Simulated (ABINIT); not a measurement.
# HgS (Fm-3m) in ABINIT: reference runs

How does HgS come out in PBE? The cell is run as given and disturbed.

All numbers are computed with ABINIT 10.8.3 (patched build); they aren't measurements. Logs are shortened: lines on timing, memory, paths and dates and some standing lists are left out, and cuts for length are marked. The log counts tension as positive stress, the text compression.

**1. The structure**

It takes space group Fm-3m (No. 225, cubic). Conventional cell: a = 5.582 Å, b = 5.582 Å, c = 5.582 Å, α = 90.00°, β = 90.00°, γ = 90.00°. Around Hg (site symmetry m-3m) lie 6 S at 2.79 Å. Around S (site symmetry m-3m) lie 6 Hg at 2.79 Å.

Measurements of this composition are mostly on another form, of space group No. 152.

**2. Single point, PBE**

Input file run.abi:

```
pp_dirpath "./"
pseudos "Hg.GGA_PBE-JTH.xml, S.GGA_PBE-JTH.xml"

acell 7.4582533622 7.4582533622 7.4582533622
rprim
     0.0000000000     0.7071067812     0.7071067812
     0.7071067812     0.0000000000     0.7071067812
     0.7071067812     0.7071067812     0.0000000000
ntypat 2
znucl 80 16
natom 2
typat 1 2
xred
     0.0000000000     0.0000000000     0.0000000000
     0.5000000000     0.5000000000     0.5000000000

ecut 20.0
pawecutdg 40.0
pawxcdev 0

kptopt 1
ngkpt 8 8 8
nshiftk 1
shiftk 0.0 0.0 0.0

ixc 11

nband 13
occopt 3
tsmear 0.05 eV

nstep 100
tolvrs 1.0e-9

iomode 3
prtwf 0
prtden 0
prteig 0
prtebands 0
enunit 2
```

Potentials or basis: JTH PAW PBE v2.0.

On the command line:

```console
$ abinit run.abi > log 2>&1
```

run.abo:

```text
.Version 10.8.3 of ABINIT
 Symmetries : space group Fm -3 m (#225); Bravais cF (face-center cubic)
================================================================================
 Values of the parameters that define the memory need of the present run
     intxc =       0    ionmov =       0      iscf =      17    lmnmax =      18
     lnmax =       6     mgfft =      30  mpssoang =       3    mqgrid =    3001
     natom =       2  nloc_mem =       2    nspden =       1   nspinor =       1
    nsppol =       1      nsym =      48    n1xccc =       1    ntypat =       2
    occopt =       3   xclevel =       2
       mpw =        1283          nfft =       27000          nkpt =          29
 PAW method is used; the additional fine FFT grid is defined by:
   mgfftf=        45    nfftf =     91125
================================================================================
================================================================================

--------------------------------------------------------------------------------
------------- Echo of variables that govern the present computation ------------
--------------------------------------------------------------------------------
 -outvars: echo values of preprocessed input variables --------
            acell      7.4582533622E+00  7.4582533622E+00  7.4582533622E+00 Bohr
              amu      2.00590000E+02  3.20660000E+01
             ecut      2.00000000E+01 Hartree
           enunit           2
              ixc          11
         kptrlatt        8    0    0      0    8    0      0    0    8
          kptrlen      5.96660269E+01
            natom           2
            nband          13
            ngfft          30      30      30
          ngfftdg          45      45      45
             nkpt          29
            nstep         100
             nsym          48
           ntypat           2
           occopt           3
        pawecutdg      4.00000000E+01 Hartree
         pawxcdev           0
           prtden           0
        prtebands           0
           prteig           0
            prtwf           0
            rprim      0.0000000000E+00  7.0710678120E-01  7.0710678120E-01
                       7.0710678120E-01  0.0000000000E+00  7.0710678120E-01
                       7.0710678120E-01  7.0710678120E-01  0.0000000000E+00
          spgroup         225
           tolvrs      1.00000000E-09
           tsmear      1.83746611E-03 Hartree
            typat      1  2
           useylm           1
           xangst      0.0000000000E+00  0.0000000000E+00  0.0000000000E+00
                       2.7907649982E+00  2.7907649982E+00  2.7907649982E+00
            xcart      0.0000000000E+00  0.0000000000E+00  0.0000000000E+00
                       5.2737815283E+00  5.2737815283E+00  5.2737815283E+00
             xred      0.0000000000E+00  0.0000000000E+00  0.0000000000E+00
                       5.0000000000E-01  5.0000000000E-01  5.0000000000E-01
[... 143 lines left out ...]
 cartesian forces (hartree/bohr) at end:
    1     -0.00000000000000    -0.00000000000000    -0.00000000000000
    2     -0.00000000000000    -0.00000000000000    -0.00000000000000
 frms,max,avg= 0.0000000E+00 0.0000000E+00   0.000E+00  0.000E+00  0.000E+00 h/b

 cartesian forces (eV/Angstrom) at end:
    1     -0.00000000000000    -0.00000000000000    -0.00000000000000
    2     -0.00000000000000    -0.00000000000000    -0.00000000000000
 frms,max,avg= 0.0000000E+00 0.0000000E+00   0.000E+00  0.000E+00  0.000E+00 e/A
 length scales=  7.458253362200  7.458253362200  7.458253362200 bohr
              =  3.946737709739  3.946737709739  3.946737709739 angstroms
 Fermi (or HOMO) energy (hartree) =   0.16384   Average Vxc (hartree)=  -0.37112
 Eigenvalues (hartree) for nkpt=  29  k points:
 kpt#   1, nband= 13, wtk=  0.00195, kpt=  0.0000  0.0000  0.0000 (reduced coord)
  -0.31954   -0.06265   -0.06265   -0.06265   -0.06243   -0.06243    0.11883    0.11883
   0.11883    0.13093    0.51489    0.51489    0.51489
      occupation numbers for kpt#   1
   2.00000    2.00000    2.00000    2.00000    2.00000    2.00000    2.00000    2.00000
   2.00000    2.00000    0.00000    0.00000    0.00000
 prteigrs : prtvol=0 or 1, do not print more k-points.

 Fermi (or HOMO) energy (eV) =   4.45836   Average Vxc (eV)= -10.09857
 Eigenvalues (   eV  ) for nkpt=  29  k points:
 kpt#   1, nband= 13, wtk=  0.00195, kpt=  0.0000  0.0000  0.0000 (reduced coord)
  -8.69503   -1.70475   -1.70475   -1.70475   -1.69894   -1.69894    3.23360    3.23360
   3.23360    3.56292   14.01090   14.01090   14.01090
 prteigrs : prtvol=0 or 1, do not print more k-points.

--- !EnergyTerms
iteration_state     : {dtset: 1, }
comment             : Components of total free energy in Hartree
kinetic             :  1.49844923506593E+01
hartree             :  8.87069484788271E+00
xc                  : -6.88299916130834E+00
Ewald energy        : -4.65603620231651E+01
psp_core            :  2.82295649841920E+00
local_psp           : -2.78267620393436E+01
PAW spherical_terms :  2.05091250178656E+00
internal            : -5.25410670250694E+01
'-kT*entropy'       : -3.28562334466649E-04
total_energy        : -5.25413955874038E+01
total_energy_eV     : -1.42972420923173E+03
...

--- !EnergyTermsDC
iteration_state     : {dtset: 1, }
comment             : '"Double-counting" decomposition of free energy'
band_energy         : -7.59893596827391E-01
Ewald energy        : -4.65603620231651E+01
psp_core            :  2.82295649841920E+00
xc_dc               : -8.09023334997176E+00
PAW spherical_terms :  4.64291480560712E-02
internal            : -5.25411033234890E+01
'-kT*entropy'       : -3.28562334466649E-04
total_energy_dc     : -5.25414318858235E+01
total_energy_dc_eV  : -1.42972519696204E+03
...

--- !EnergyTermsWithPAWCore
iteration_state     : {dtset: 1, }
comment             : 'Components of total free energy, including PAW core contributions'
Total energy        : -2.00219121280318E+04
Total energy DC     : -2.00219121643303E+04
Total energy (eV)   : -5.44823984298966E+05
Total energy DC (eV): -5.44823985286696E+05
...

 Cartesian components of stress tensor (hartree/bohr^3)
  sigma(1 1)=  1.81061718E-05  sigma(3 2)=  0.00000000E+00
  sigma(2 2)=  1.81061718E-05  sigma(3 1)=  0.00000000E+00
  sigma(3 3)=  1.81061718E-05  sigma(2 1)=  0.00000000E+00

-Cartesian components of stress tensor (GPa)         [Pressure= -5.3270E-01 GPa]
- sigma(1 1)=  5.32701965E-01  sigma(3 2)=  0.00000000E+00
- sigma(2 2)=  5.32701965E-01  sigma(3 1)=  0.00000000E+00
- sigma(3 3)=  5.32701965E-01  sigma(2 1)=  0.00000000E+00

== END DATASET(S) ==============================================================
================================================================================

 -outvars: echo values of variables after computation  --------
            acell      7.4582533622E+00  7.4582533622E+00  7.4582533622E+00 Bohr
           etotal     -5.2541431886E+01
            fcart     -0.0000000000E+00 -0.0000000000E+00 -0.0000000000E+00
                      -0.0000000000E+00 -0.0000000000E+00 -0.0000000000E+00
            rprim      0.0000000000E+00  7.0710678120E-01  7.0710678120E-01
                       7.0710678120E-01  0.0000000000E+00  7.0710678120E-01
                       7.0710678120E-01  7.0710678120E-01  0.0000000000E+00
           strten      1.8106171774E-05  1.8106171774E-05  1.8106171774E-05
                       0.0000000000E+00  0.0000000000E+00  0.0000000000E+00
           xangst      0.0000000000E+00  0.0000000000E+00  0.0000000000E+00
                       2.7907649982E+00  2.7907649982E+00  2.7907649982E+00
             xred      0.0000000000E+00  0.0000000000E+00  0.0000000000E+00
                       5.0000000000E-01  5.0000000000E-01  5.0000000000E-01
 Calculation completed.
```

It took 11 s on 1 thread of AMD EPYC 9R45 (Zen 5), shared host; peak memory 0.12 GiB.

Results:

* Free energy: -1429.7252 eV
* Pressure: -0.5 GPa
* Band gap on the k mesh: none (metal or under the smearing width)
* Valence electrons inside the program's atomic spheres: Hg 9.87; S 3.49

Spin-orbit coupling is left out, which matters for the levels of Hg.

**3. Single point, PBE (atoms moved at random, drawn with an rms of 0.05 Å)**

Input file run.abi:

```
# Pseudopotentials
pp_dirpath "./"
pseudos "Hg.GGA_PBE-JTH.xml, S.GGA_PBE-JTH.xml"

# Structure
acell 7.4582533622 7.4582533622 7.4582533622
rprim
     0.0000000000     0.7071067812     0.7071067812
     0.7071067812     0.0000000000     0.7071067812
     0.7071067812     0.7071067812     0.0000000000
ntypat 2
znucl 80 16
natom 2
typat 1 2
xcart
     0.0335307030    -0.0646512878    -0.0380503337
     5.2571216523     5.3155393303     5.2597690907
chkprim 0
chksymtnons 0
tolsym 1.0e-6

# Plane-wave basis
ecut 544.227725 eV
pawecutdg 40.0
pawxcdev 0

# k points
kptopt 1
ngkpt 8 8 8
nshiftk 1
shiftk 0.0 0.0 0.0

# Exchange and correlation
ixc 11

# Bands and occupations
nband 13
occopt 3
tsmear 0.05 eV

# SCF cycle
nstep 100
tolvrs 1.0e-9

# Output
iomode 3
prtwf 0
prteig 0
prtebands 0
enunit 2
prtden 1
prtvha 1
prtvclmb 1
prtpot 1
```

Potentials or basis: JTH PAW PBE v2.0.

On the command line:

```console
$ abinit run.abi > log 2>&1
```

Wall time 1.8 min (1 thread of AMD EPYC 9R45 (Zen 5), shared host); peak memory 0.26 GiB.

Results (log left out):

| Property | Result |
| --- | --- |
| Free energy | -1429.7222 eV |
| Pressure | -0.5 GPa |
| Largest force | 0.095 eV/Å |
| Band gap on the k mesh | none (metal or under the smearing width) |
| Valence electrons inside the program's atomic spheres | Hg 9.87; S 3.49 |

Forces on the atoms (eV/Å):
```
Hg  -0.038  0.084  0.020
S    0.038 -0.084 -0.020
```

Stress tensor (GPa, compression positive):
```
-0.50  0.03  0.00
 0.03 -0.33 -0.01
 0.00 -0.01 -0.54
```

Levels at points of the mesh, in eV from the Fermi level:
| k point | band 5 | band 6 | band 7 | band 8 | band 9 | band 10 | band 11 | band 12 | band 13 |
| --- | --- | --- | --- | --- | --- | --- | --- | --- | --- |
| (0.00, 0.00, 0.00) | -6.16 | -6.15 | -1.21 | -1.21 | -1.21 | -0.88 | 9.50 | 9.52 | 9.55 |
| (0.50, 0.00, 0.00) | -5.84 | -5.84 | -4.82 | 0.11 | 0.11 | 3.19 | 4.72 | 5.62 | 5.63 |
| (0.00, 0.50, 0.00) | -5.84 | -5.84 | -4.82 | 0.10 | 0.11 | 3.20 | 4.72 | 5.62 | 5.63 |
| (0.50, 0.50, 0.00) | -5.73 | -5.16 | -4.31 | -2.45 | -2.43 | -1.61 | 6.68 | 8.99 | 10.55 |
| (0.00, 0.00, 0.50) | -5.84 | -5.84 | -4.83 | 0.09 | 0.10 | 3.20 | 4.71 | 5.63 | 5.64 |
| (0.50, 0.00, 0.50) | -5.73 | -5.17 | -4.33 | -2.44 | -2.44 | -1.61 | 6.70 | 9.00 | 10.53 |
| (0.00, 0.50, 0.50) | -5.73 | -5.16 | -4.31 | -2.45 | -2.43 | -1.61 | 6.69 | 8.99 | 10.54 |
| (0.50, 0.50, 0.50) | -5.84 | -5.84 | -4.83 | 0.10 | 0.10 | 3.20 | 4.71 | 5.63 | 5.64 |

The run has no spin-orbit coupling, so splittings on Hg are missing.
